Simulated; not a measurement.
# CuRh2Se4 (Fd-3m): energies of magnetic orders

Aim: at the geometry relaxed with parallel moments, start CuRh2Se4 (Fd-3m) in several magnetic orders and compare their energies.

Program: an electronic-structure code. Level of theory: DFT PBE, scalar-relativistic, plane waves, PAW. These are calculated values, not measurements.

## Step 1: The starting structure

Symmetry: Fd-3m, No. 227, cubic system. The conventional cell has a = 10.385 Å, b = 10.385 Å, c = 10.385 Å, α = 90.00°, β = 90.00°, γ = 90.00°. Cu (site symmetry -43m) is surrounded by 4 Se at 2.42 Å. Rh (site symmetry -3m) has 6 Se at 2.50 Å as nearest neighbours. Around Se (site symmetry 3m) lie 1 Cu at 2.42 Å and 3 Rh at 2.50 Å.

Structure file:

```cif
data_structure
_symmetry_space_group_name_H-M 'P 1'
_symmetry_Int_Tables_number 1
_cell_length_a 7.3431
_cell_length_b 7.3431
_cell_length_c 7.3431
_cell_angle_alpha 60.000
_cell_angle_beta 60.000
_cell_angle_gamma 60.000
_cell_volume 279.98
loop_
_atom_site_label
_atom_site_type_symbol
_atom_site_fract_x
_atom_site_fract_y
_atom_site_fract_z
_atom_site_occupancy
Cu1 Cu 0.75000 0.75000 0.75000 1
Cu2 Cu 0.50000 0.50000 0.50000 1
Rh1 Rh 0.12500 0.62500 0.12500 1
Rh2 Rh 0.12500 0.12500 0.12500 1
Rh3 Rh 0.62500 0.12500 0.12500 1
Rh4 Rh 0.12500 0.12500 0.62500 1
Se1 Se 0.36525 0.36525 0.90424 1
Se2 Se 0.88475 0.34576 0.88475 1
Se3 Se 0.88475 0.88475 0.34576 1
Se4 Se 0.36525 0.36525 0.36525 1
Se5 Se 0.36525 0.90424 0.36525 1
Se6 Se 0.34576 0.88475 0.88475 1
Se7 Se 0.88475 0.88475 0.88475 1
Se8 Se 0.90424 0.36525 0.36525 1
```

An earlier run at PBE left this cell at 19.998 Å³/atom and 0.00 GPa (4×4×4 mesh).

## Step 2: Antiferromagnetic, in the cell as typed

input.yaml

```yaml
crystal:
  lattice:
    - [0.0, 5.192349739, 5.192349739]
    - [5.192349739, 0.0, 5.192349739]
    - [5.192349739, 5.192349739, 0.0]
  atoms:
    - { symbol: Cu, position: [0.75, 0.75, 0.75], spin: 1.0 }
    - { symbol: Cu, position: [0.5, 0.5, 0.5], spin: -1.0 }
    - { symbol: Rh, position: [0.125, 0.625, 0.125] }
    - { symbol: Rh, position: [0.125, 0.125, 0.125] }
    - { symbol: Rh, position: [0.625, 0.125, 0.125] }
    - { symbol: Rh, position: [0.125, 0.125, 0.625] }
    - { symbol: Se, position: [0.3652545607, 0.3652545607, 0.9042363178] }
    - { symbol: Se, position: [0.8847454393, 0.3457636822, 0.8847454393] }
    - { symbol: Se, position: [0.8847454393, 0.8847454393, 0.3457636822] }
    - { symbol: Se, position: [0.3652545607, 0.3652545607, 0.3652545607] }
    - { symbol: Se, position: [0.3652545607, 0.9042363178, 0.3652545607] }
    - { symbol: Se, position: [0.3457636822, 0.8847454393, 0.8847454393] }
    - { symbol: Se, position: [0.8847454393, 0.8847454393, 0.8847454393] }
    - { symbol: Se, position: [0.9042363178, 0.3652545607, 0.3652545607] }
basis:
  ecutwfc: 420
  ecutrho_ratio: 4
kpoints:
  mp_grid: { grid: [4, 4, 4] }
hamiltonian:
  xc: pbe
scf:
  occupations: { method: gaussian, width: 0.05 }
  lower_state_search: "off"
output:
  forces: true
  stress: true
  eigenvalues: true
  populations: true
magnetization:
  spin_polarized: true
```

Run with:

```sh
dft run input.yaml --threads 8 --pin off --max-ram 22528MiB --backend cpu --events-out ev --progress --plain --runs-dir out
```

The program printed (excerpt; [...] marks lines left out):

```text
Warning: RAYON_NUM_THREADS=8 ignored (pool sized by the plan → 8); use --threads N
[...]
Pseudopotentials: kind: paw
Pseudopotential: Cu, paw, valence charge 19, recommended cutoff 420 eV (normal), Cu.paw
Pseudopotential: Rh, paw, valence charge 17, recommended cutoff 420 eV (normal), Rh.paw
Pseudopotential: Se, paw, valence charge 16, recommended cutoff 420 eV (normal), Se.paw
Functional definition: PBE
[...]
Crystal: 14 atoms, lattice volume = 279.977 Å³
Basis set: ecut = 420 eV, 5577 PW (Γ), exchange–correlation on 100×100×100 points (8 copies of the dense FFT grid, shifted against one another)
Bands: 142, of which v1, the nominal top of the filled ones, is band 117 counted from 1 (116 counted from 0)
Symmetry: 24 space group operations
Space group: F-43m (ITA 216), of the structure as read, at distance tolerance 6.5e-5 Å
Magnetic group: BNS 227.130 (UNI 1632), of the structure as read, at distance tolerance 6.5e-5 Å
k-points: 8 of 64 (time reversal used)
[...]
Starting moments: Σ|m| = 2 μB on 2 of 14 sites
Starting magnetic order: antiferromagnet; an inversion exchanges its spin sublattices: spin-degenerate at every k-point
[...]
SCF iter   1: F=—  HF=-82624.232653 eV  |F-HF|=—  |Δ(HF+E_count)|=         —  Δρ=6.49e-2 (↑6.49e-2 ↓6.49e-2)  dr2=3.67e1  dr2_m=3.78e0  M=0.000 μB ∫|m|=0.210 μB  β_m=0.30  ethr=3.10e-3  ⟨swp⟩=5.6  Hψ=7592  notcnv=0  defer=34
[...]
spin=Collinear: Resta preconditioning applied to the charge; magnetization (m = ρ↑ − ρ↓) channel mixes plain (no charge-response kernel on spin).
[...]
WARN: the starting moments were not kept: the SCF closed with an absolute magnetisation of 1.9e-5 μB, where they sum to 2 μB in size (2 sites). That is at most 0.1 of that sum. Measured as dr2_m measures the in/out step, that magnetisation stands 5.8e-11 eV from none, at or under the [...]
SCF converged after 19 iterations
Magnetization: 0.0000 μB (117.0000 up, 117.0000 down)
Absolute magnetization: 0.0000 μB (∫|ρ↑−ρ↓|, with the PAW one-centre terms)
Spin contamination: 0.0000 ħ² per cell (⟨S²⟩ above its minimum at these occupations)
[...]
Free energy (F): -82619.949276 eV
[...]
E sigma→0 (E₀):  -82619.936075 eV
Entropy (-TS):   -0.026403 eV (-1.886 meV/atom)
Fermi energy:    11.428596 eV
[...]
--- Forces (eV/Å), atoms counted from 1 ---
  atom   1  Cu     0.00000000     0.00000000     0.00000000
  atom   2  Cu    -0.00000000    -0.00000000     0.00000000
  atom   3  Rh     0.00000004    -0.00000004     0.00000004
  atom   4  Rh    -0.00000004    -0.00000004    -0.00000004
  atom   5  Rh    -0.00000004     0.00000004     0.00000004
  atom   6  Rh     0.00000004     0.00000004    -0.00000004
  atom   7  Se     0.00397823     0.00397823    -0.00397823
  atom   8  Se    -0.00397862     0.00397862    -0.00397862
[...]
--- Stress (GPa, compression-positive) ---
        0.003958      -0.000000      -0.000000
       -0.000000       0.003958       0.000000
       -0.000000       0.000000       0.003958
  P = ⅓ Tr σ = 0.0040 GPa (0.040 kbar)
--- Band table (eV; the first three rows and the last of 16) ---
[...]
--- Löwdin populations: 14 sites ---
  site symbol       q [e]    m [muB]
     0     Cu     18.3796     0.0000
     1     Cu     18.3796    -0.0000
     2     Rh     16.7101     0.0000
     3     Rh     16.7101     0.0000
     4     Rh     16.7101     0.0000
     5     Rh     16.7101     0.0000
     6     Se     16.1889    -0.0000
     7     Se     16.1889     0.0000
     8     Se     16.1889     0.0000
     9     Se     16.1889    -0.0000
    10     Se     16.1889    -0.0000
    11     Se     16.1889     0.0000
    12     Se     16.1889     0.0000
    13     Se     16.1889    -0.0000
  spilling = 0.003801 (of n_electrons = 234.000000)
```

It took 9.2 s on 8 threads of Intel Xeon 6975P-C (Granite Rapids), shared host; peak memory 2 GiB.

This gives: volume 19.998 Å³/atom, pressure 0.00 GPa, metallic, no moment left.

In this order, neighbours among magnetic atoms: 0 of 4 parallel, 12 of 12 parallel (shell by shell, nearest first).

## Step 3: No spin polarisation

input.yaml, as its differences from that of step 2:

```diff
@@ -6,4 +6,4 @@
   atoms:
-    - { symbol: Cu, position: [0.75, 0.75, 0.75], spin: 1.0 }
-    - { symbol: Cu, position: [0.5, 0.5, 0.5], spin: -1.0 }
+    - { symbol: Cu, position: [0.75, 0.75, 0.75] }
+    - { symbol: Cu, position: [0.5, 0.5, 0.5] }
     - { symbol: Rh, position: [0.125, 0.625, 0.125] }
@@ -29,3 +29,2 @@
   occupations: { method: gaussian, width: 0.05 }
-  lower_state_search: "off"
 output:
@@ -34,4 +33 @@
   eigenvalues: true
-  populations: true
-magnetization:
-  spin_polarized: true
```

Run with:

```sh
dft run input.yaml --threads 8 --pin off --max-ram 22528MiB --backend cpu --events-out ev --progress --plain --runs-dir out
```

The program printed (excerpt; [...] marks lines left out):

```text
Warning: RAYON_NUM_THREADS=8 ignored (pool sized by the plan → 8); use --threads N
[...]
[... 5 set-up lines as earlier in the session ...]
[...]
Crystal: 14 atoms, lattice volume = 279.977 Å³
Basis set: ecut = 420 eV, 5577 PW (Γ), exchange–correlation on 100×100×100 points (8 copies of the dense FFT grid, shifted against one another)
Bands: 141, of which v1, the nominal top of the filled ones, is band 117 counted from 1 (116 counted from 0)
Symmetry: 48 space group operations
Space group: Fd-3m (ITA 227), of the structure as read, at distance tolerance 6.5e-5 Å
k-points: 8 of 64
[...]
SCF converged after 10 iterations
Free energy (F): -82619.949276 eV
[...]
E sigma→0 (E₀):  -82619.936074 eV
Entropy (-TS):   -0.026403 eV (-1.886 meV/atom)
Fermi energy:    11.428610 eV
[...]
--- Forces (eV/Å), atoms counted from 1 ---
  atom   1  Cu     0.00000000     0.00000000     0.00000000
  atom   2  Cu     0.00000000     0.00000000     0.00000000
  atom   3  Rh     0.00000000     0.00000000    -0.00000000
  atom   4  Rh     0.00000000    -0.00000000     0.00000000
  atom   5  Rh     0.00000000     0.00000000     0.00000000
  atom   6  Rh     0.00000000     0.00000000    -0.00000000
  atom   7  Se     0.00396631     0.00396631    -0.00396631
  atom   8  Se    -0.00396631     0.00396631    -0.00396631
[...]
--- Stress (GPa, compression-positive) ---
        0.003943      -0.000000      -0.000000
       -0.000000       0.003943      -0.000000
       -0.000000      -0.000000       0.003943
  P = ⅓ Tr σ = 0.0039 GPa (0.039 kbar)
--- Band table (eV; the first three rows and the last of 8) ---
[...]
```

Run time: 2 s. Hardware: 8 threads of Intel Xeon 6975P-C (Granite Rapids), shared host; peak memory 1.6 GiB.

This gives: volume 19.998 Å³/atom, pressure 0.00 GPa, a metal on this mesh.

## Step 4: Comparison

| order | above the lowest (meV/atom) | largest moment (μB) | pressure (GPa) | gap on the mesh (eV) | order kept |
| --- | --- | --- | --- | --- | --- |
| ferromagnetic | 0.0 | 0.00 | 0.0 | 0.00 | no |
| antiferromagnetic, in the cell as typed | 0.0 | 0.00 | 0.0 | 0.00 | no |
| no spin polarisation | 0.0 | 0.00 | 0.0 | 0.00 | yes |

The first row is the run of the earlier session that started with parallel moments (-5901.4240 eV/atom).

The work goes on in this order: no spin polarisation, the lowest.

## Step 5: Seeking zero pressure in the chosen order

input.yaml, as its differences from that of step 3:

```diff
@@ -33 +33,5 @@
   eigenvalues: true
+relax:
+  f_tol: 0.01
+  max_steps: 30
+  cell: { stress_tol: 0.05 }
```

Run with:

```sh
dft run input.yaml --threads 8 --pin off --max-ram 22528MiB --backend cpu --events-out ev --progress --plain --runs-dir out
```

The program printed (excerpt; [...] marks lines left out):

```text
Warning: RAYON_NUM_THREADS=8 ignored (pool sized by the plan → 8); use --threads N
[...]
[... 5 set-up lines as earlier in the session ...]
[...]
Crystal: 14 atoms, lattice volume = 279.977 Å³
Basis set: ecut = 420 eV, 5577 PW (Γ), exchange–correlation on 100×100×100 points (8 copies of the dense FFT grid, shifted against one another)
Bands: 141, of which v1, the nominal top of the filled ones, is band 117 counted from 1 (116 counted from 0)
[... 2 set-up lines as earlier in the session ...]
k-points: 8 of 64
[...]
    - { symbol: Rh, position: [0.12500000000000006, 0.625, 0.12500000000000006] }
    - { symbol: Rh, position: [0.12500000000000003, 0.12500000000000003, 0.12500000000000003] }
    - { symbol: Rh, position: [0.625, 0.12500000000000006, 0.12500000000000006] }
    - { symbol: Rh, position: [0.12500000000000003, 0.12500000000000003, 0.6250000000000001] }
    - { symbol: Se, position: [0.36525456072500007, 0.36525456072500007, 0.9042363178250002] }
    - { symbol: Se, position: [0.884745439275, 0.3457636821750001, 0.8847454392749999] }
    - { symbol: Se, position: [0.884745439275, 0.884745439275, 0.3457636821750001] }
    - { symbol: Se, position: [0.36525456072500007, 0.36525456072500007, 0.36525456072500007] }
    - { symbol: Se, position: [0.36525456072500007, 0.9042363178250002, 0.36525456072500007] }
    - { symbol: Se, position: [0.3457636821750001, 0.884745439275, 0.8847454392749999] }
    - { symbol: Se, position: [0.884745439275, 0.884745439275, 0.884745439275] }
    - { symbol: Se, position: [0.9042363178250002, 0.36525456072500007, 0.36525456072500007] }
```

Run time: 4.3 s. Hardware: 8 threads of Intel Xeon 6975P-C (Granite Rapids), shared host; peak memory 1.6 GiB.

Step by step:

| step | energy from step 1 (meV/atom) | largest force component (eV/Å) | pressure (GPa) | volume (Å³/atom) |
| --- | --- | --- | --- | --- |
| 1 | 0.0 | 0.004 | 0.00 | 19.998 |
| 2 | 0.0 | 0.004 | 0.00 | 19.998 |

Step 1 is the start. Step 2 repeats the geometry before it on a plane-wave basis chosen anew for the final cell, which leaves the energy as it was.

In short: volume 19.998 Å³/atom, pressure 0.00 GPa, metallic.

## Step 6: Summary of results

| quantity | value |
| --- | --- |
| orders tried | 3 |
| lowest | no spin polarisation |
| largest moment there | 0.00 μB |
| volume in the chosen order | 20.00 Å³/atom at 0.00 GPa |

What this shows: Of the orders that kept their pattern, the lowest is: no spin polarisation. Where the order wasn't kept, moments died or turned during the run, so that row belongs to another state than the one started. Only these orders were tried, at zero temperature; the one found in experiment may not be among them. A run loses the moments it was seeded with; other starts can end magnetic.
